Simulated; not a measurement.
A relaxation computed with an electronic-structure code, from input to last step.

```yaml
crystal:
  lattice:
    - [4.2878861111, 0.0, 0.0]
    - [0.0, 4.2878861111, 0.0]
    - [0.0, 0.0, 4.2878861111]
  atoms:
    - { symbol: Mn, position: [0.5, 0.5, 0.5], spin: 4.63 }
    - { symbol: Tl, position: [0.0, 0.0, 0.0] }
    - { symbol: F, position: [0.0, 0.5, 0.5] }
    - { symbol: F, position: [0.5, 0.5, 0.0] }
    - { symbol: F, position: [0.5, 0.0, 0.5] }
basis:
  ecutwfc: 420
kpoints:
  mp_grid: { grid: [6, 6, 6] }
hamiltonian:
  xc: pbe
scf:
  occupations: { method: gaussian, width: 0.02 }
output:
  forces: true
  stress: true
  eigenvalues: true
  populations: true
magnetization:
  spin_polarized: true
relax:
  adjacent_minimum: "off"
  f_tol: 0.01
  max_steps: 60
  cell: { stress_tol: 0.1 }
```

```bash
dft run input.yaml --threads 1 --pin off --max-ram 2560MiB --backend cpu --events-out ev --progress --plain --runs-dir out
```

All numbers below come from DFT PBE, scalar-relativistic, plane waves, PAW.

Of 4 frames 4 are shown, positions in Å and forces in eV/Å; the SCF threshold varies from step to step. Steps run on the plane waves of an earlier cell, with a Pulay correction in the pressure. The basis is chosen afresh for the last frame, the zero of the energies, and at times for earlier ones too; energy and pressure step there, also at an unchanged geometry.

```xyz
5
Lattice="4.2879 0.0000 0.0000 0.0000 4.2879 0.0000 0.0000 0.0000 4.2879" Properties=species:S:1:pos:R:3:forces:R:3 pbc="T T T" step=1 free_energy_over_end_meV_per_atom=0.49 pressure_GPa=0.79
Mn    2.1439    2.1439    2.1439    0.0000    0.0000    0.0000
Tl    0.0000    0.0000    0.0000    0.0000    0.0000    0.0000
F     0.0000    2.1439    2.1439    0.0000    0.0000    0.0000
F     2.1439    2.1439    0.0000    0.0000    0.0000    0.0000
F     2.1439    0.0000    2.1439    0.0000    0.0000    0.0000
5
Lattice="4.3005 0.0000 0.0000 0.0000 4.3005 0.0000 0.0000 0.0000 4.3005" Properties=species:S:1:pos:R:3:forces:R:3 pbc="T T T" step=2 free_energy_over_end_meV_per_atom=0.50 pressure_GPa=0.15
Mn    2.1503    2.1503    2.1503    0.0000    0.0000    0.0000
Tl    0.0000    0.0000    0.0000    0.0000    0.0000    0.0000
F     0.0000    2.1503    2.1503    0.0000    0.0000    0.0000
F     2.1503    2.1503    0.0000    0.0000    0.0000    0.0000
F     2.1503    0.0000    2.1503    0.0000    0.0000    0.0000
5
Lattice="4.3036 0.0000 0.0000 0.0000 4.3036 0.0000 0.0000 0.0000 4.3036" Properties=species:S:1:pos:R:3:forces:R:3 pbc="T T T" step=3 free_energy_over_end_meV_per_atom=0.58 pressure_GPa=0.00
Mn    2.1518    2.1518    2.1518    0.0000    0.0000    0.0000
Tl    0.0000    0.0000    0.0000    0.0000    0.0000    0.0000
F     0.0000    2.1518    2.1518    0.0000    0.0000    0.0000
F     2.1518    2.1518    0.0000    0.0000    0.0000    0.0000
F     2.1518    0.0000    2.1518    0.0000    0.0000    0.0000
5
Lattice="4.3036 0.0000 0.0000 0.0000 4.3036 0.0000 0.0000 0.0000 4.3036" Properties=species:S:1:pos:R:3:forces:R:3 pbc="T T T" step=4 free_energy_over_end_meV_per_atom=0.00 pressure_GPa=0.07
Mn    2.1518    2.1518    2.1518    0.0000    0.0000    0.0000
Tl    0.0000    0.0000    0.0000    0.0000    0.0000    0.0000
F     0.0000    2.1518    2.1518    0.0000    0.0000    0.0000
F     2.1518    2.1518    0.0000    0.0000    0.0000    0.0000
F     2.1518    0.0000    2.1518    0.0000    0.0000    0.0000
```

The run took 7.9 s on 1 thread of AMD EPYC 9B45 (Zen 5), on a shared host, peak memory 0.49 GiB.

Spin-orbit coupling is left out, which matters for the bands of heavy elements. The cell holds one magnetic atom, so it can only be ferromagnetic; an antiferromagnetic order may lie lower.